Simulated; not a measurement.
# MgPd$_{3}$: a faulty run and its cure

The input below was meant for crystalline MgPd$_{3}$, with PBE, plane waves and PAW.

```yaml
crystal:
  lattice:
    - [-1.98811675, 1.98811675, 3.8681356]
    - [1.98811675, -1.98811675, 3.8681356]
    - [1.98811675, 1.98811675, -3.8681356]
  atoms:
    - { symbol: Mg, position: [0.0, 0.0, 0.0] }
    - { symbol: Pd, position: [0.5, 0.5, 0.0] }
    - { symbol: Pd, position: [0.75, 0.25, 0.5], spin: 2.0 }
    - { symbol: Pd, position: [0.25, 0.75, 0.5] }
basis:
  ecutwfc: 420
kpoints:
  mp_grid: { grid: [14, 14, 14] }
hamiltonian:
  xc: pbe
scf:
  occupations: { method: gaussian, width: 0.1 }
output:
  forces: true
  stress: true
  eigenvalues: true
  populations: true
magnetization:
  spin_polarized: false
```

Output, shortened:

```text
Error: inconsistent input (magnetization.spin_polarized): false but per-atom `spin:`, `per_species`, `initial_magnetization`, `magnetic_field`, or `spin_locking` is set
```

Question: Which fault does the input hold?
A. Starting moments without spin polarisation
B. A cutoff meant in rydberg typed as eV
C. Lattice vectors converted from bohr twice
D. A smearing wider than the gap allows
E. An SCF threshold too tight for the iterations allowed

Answer: A. Moments need two spin channels. The cure is the moments removed, as this run is meant to be without spin (a magnetic crystal would need spin polarisation switched on instead).

Mended input, as a difference:

```diff
 crystal:
   atoms:
-    - { symbol: Pd, position: [0.75, 0.25, 0.5], spin: 2.0 }
+    - { symbol: Pd, position: [0.75, 0.25, 0.5] }
-magnetization:
-  spin_polarized: false
```

The mended run converges, with a pressure of 3.56 GPa, no gap.